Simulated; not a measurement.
LaSF: settings compared

Input:

```yaml
crystal:
  lattice:
    - [4.084491, 0.0, 0.0]
    - [0.0, 4.084491, 0.0]
    - [0.0, 0.0, 7.074579]
  atoms:
    - { symbol: La, position: [0.25, 0.25, 0.23005] }
    - { symbol: La, position: [0.75, 0.75, 0.76995] }
    - { symbol: S, position: [0.25, 0.25, 0.6504] }
    - { symbol: S, position: [0.75, 0.75, 0.3496] }
    - { symbol: F, position: [0.75, 0.25, 0.0] }
    - { symbol: F, position: [0.25, 0.75, 0.0] }
  symmetry: { tolerance: 0.0003 }
kpoints:
  mp_grid: { grid: [5, 5, 3], shift: [0, 0, 0] }
magnetization:
  spin_polarized: false
scf:
  occupations: { method: fermi_dirac }
hamiltonian:
  pseudopotentials: { kind: paw }
  xc: r2scan
total_charge: -2
basis:
  ecutwfc: 500
output:
  forces: true
  stress: true
  eigenvalues: true
  write_density: true
  write_potential: true
  elf: true
  volumetric_format: npy
```

Run with:

```bash
dft run input.yaml --threads 1 --pin off --max-ram 2560MiB --backend cpu --events-out ev --progress --plain --runs-dir out
```

Origin of the cell: a database entry, scaled a little.

The smearing width isn't typed, so it takes its default of 0.1 eV.

Output of this run (shortened):

```
Pseudopotentials: kind: paw
Pseudopotential: La, paw, valence charge 11, recommended cutoff 500 eV (meta_gga), La.paw
Pseudopotential: S, paw, valence charge 6, recommended cutoff 500 eV (meta_gga), S.paw
Pseudopotential: F, paw, valence charge 7, recommended cutoff 500 eV (meta_gga), F.paw
Functional definition: r2SCAN
  exchange = r2scan_x(k0 = k0, k1 = k1, a1 = a1)
  correlation = r2scan_c
Crystal: 6 atoms, lattice volume = 118.026 Å³
Basis set: ecut = 500 eV, 3017 PW (Γ), exchange–correlation on 120×120×216 points (64 copies of the dense FFT grid, shifted against one another)
Bands: 31, of which v1, the nominal top of the filled ones, is band 25 counted from 1 (24 counted from 0)
Symmetry: 16 space group operations
[… 11 lines left out …]
Initial density: superposition of atomic densities (neutral atoms scaled as one to the charged cell's electrons: chi_scale 0, normalization atom), corrected by the library's trained network
Functional: x = r2scan, c = r2scan; τ floored in thin density (d = 2e-4 eV/Å³)
SCF iter   1: F=—  HF=-15954.514978 eV  Δρ=1.04e-1  dr2=1.50e1  dr2_τ=1.76e-1
SCF iter   2: F=—  HF=-15951.820027 eV  Δρ=2.51e-2  dr2=2.86e0  dr2_τ=1.47e-1
SCF iter   3: F=—  HF=-15951.596068 eV  Δρ=1.46e-2  dr2=1.64e0  dr2_τ=7.95e-3
SCF iter   4: F=—  HF=-15951.265430 eV  Δρ=6.16e-3  dr2=1.53e-1  dr2_τ=3.94e-3
SCF iter   5: F=—  HF=-15951.252541 eV  Δρ=2.74e-3  dr2=1.47e-2  dr2_τ=5.93e-4
SCF iter   6: F=—  HF=-15951.253500 eV  Δρ=1.27e-3  dr2=1.79e-3  dr2_τ=7.68e-5
SCF iter   7: F=—  HF=-15951.253405 eV  Δρ=5.23e-4  dr2=3.64e-4  dr2_τ=7.02e-6
SCF iter   8: F=—  HF=-15951.253374 eV  Δρ=1.05e-4  dr2=1.64e-5  dr2_τ=7.76e-7
SCF iter   9: F=—  HF=-15951.253384 eV  Δρ=3.05e-5  dr2=1.37e-6  dr2_τ=2.20e-8
SCF iter  10: F=—  HF=-15951.253385 eV  Δρ=7.83e-6  dr2=1.07e-7  dr2_τ=4.10e-9
SCF iter  11: F=-15951.253385 eV  HF=-15951.253385 eV  Δρ=2.92e-6  dr2=9.95e-9  dr2_τ=4.85e-10
SCF 1 converged in 11 iterations: F = -15951.253385 eV  dr2 = 9.95e-9
SCF converged after 11 iterations
Free energy (F): -15951.253385 eV
Harris-Foulkes:  -15951.253385 eV  (|F-HF|=1.76e-10)
Internal energy: -15951.076701 eV  (E = F + TS)
E sigma→0 (E₀):  -15951.165043 eV
Entropy (-TS):   -0.176684 eV (-29.447 meV/atom)
Fermi energy:    12.755850 eV
--- Per-component energies (eV) ---
  E_band       = -104.524314
  E_kinetic    = 1045.284878
  E_local      = -2175.617116  (includes V_loc(G=0)·N_el)
  E_nonlocal   = 406.006924
  E_hartree    = 815.890738
  E_xc         = -626.266404
  E_vxc        = -769.402681  (∫ρ·V_xc dr)
  E_paw        = -12510.320842  (= ΣΔE_a)
  E_vpaw       = -285.490551  (= ΣTr[D̂ρ^β])
  E_aug_tail   = 0.002006  (compensation charges beyond the density's cutoff)
  E_vtau       = 42.908636  (kinetic-family band-sum trace: ∫τ·v_τ [+ j·A + Jᵃ·Aᵃ] dr)
  E_ewald      = -2905.911593
  E_core_change = -0.145292  (= ΣΔE_core)
  E_smearing   = -0.176684  (= −TS)
  E_deformation_potential = -34.423138  (in the stress; not in F)
  Σ components = -15951.253385   (vs F -15951.253385, Δ=0.00e0)
[… 2 lines left out …]
  atom   2  La     0.000000     0.000000    -1.467747
  atom   3  S      0.000000     0.000000     0.444860
  atom   4  S      0.000000     0.000000    -0.444860
  atom   5  F      0.000000     0.000000     0.000000
  atom   6  F      0.000000     0.000000    -0.000000
  max |Σ_I F_I| component: 2.22e-16 eV/Å
--- Stress (GPa, compression-positive) ---
      -12.812391       0.000000       0.000000
        0.000000     -12.812391       0.000000
        0.000000       0.000000      -6.776468
  P = ⅓ Tr σ = -10.8004 GPa (-108.004 kbar)
```

The same input was run again with these changes:

1. `scf.occupations.method` fermi_dirac → methfessel_paxton; `scf.occupations.width` default → 0.05; `scf.mixing.preconditioner` default → kerker_dos
2. `hamiltonian.hubbard` default → { sites: [{ species: La, l: f, u_eff: 2.0 }], double_counting: fll }
3. `scf.mixing.algorithm` default → anderson; `scf.mixing.beta` default → 0.05; `scf.mixing.ndim` default → 16; `hamiltonian.dispersion` default → d3bjatm; `kpoints.mp_grid.grid` [5, 5, 3] → [6, 6, 4]
4. `hamiltonian.xc` r2scan → scan0x; `scf.max_iter` default → 60

| run | end | SCF iterations | P (GPa) | max force component (eV/Å) | moment (μB) | ΔE(σ→0) (meV/atom) |
| --- | --- | --- | --- | --- | --- | --- |
| base | converged | 11 | – | 1.468 | – | 0 |
| 1 | converged | 11 | – | 1.467 | – | 0.22 |
| 2 | converged | 13 | – | 1.535 | – | – |
| 3 | converged | 23 | – | 1.444 | – | – |
| 4 | input refused | 0 | – | – | – | – |

Energies are compared only where functional, datasets, charge and starting cell are the same.

Caveats of the base run: charged cell with a uniform background, whose pressure depends on convention; no spin-orbit coupling, though heavy elements are present; the k mesh is coarse if the cell is a metal.

The base run ran for 8.5 s of wall time on 1 CPU thread(s) of a shared host, from the program's own first density.
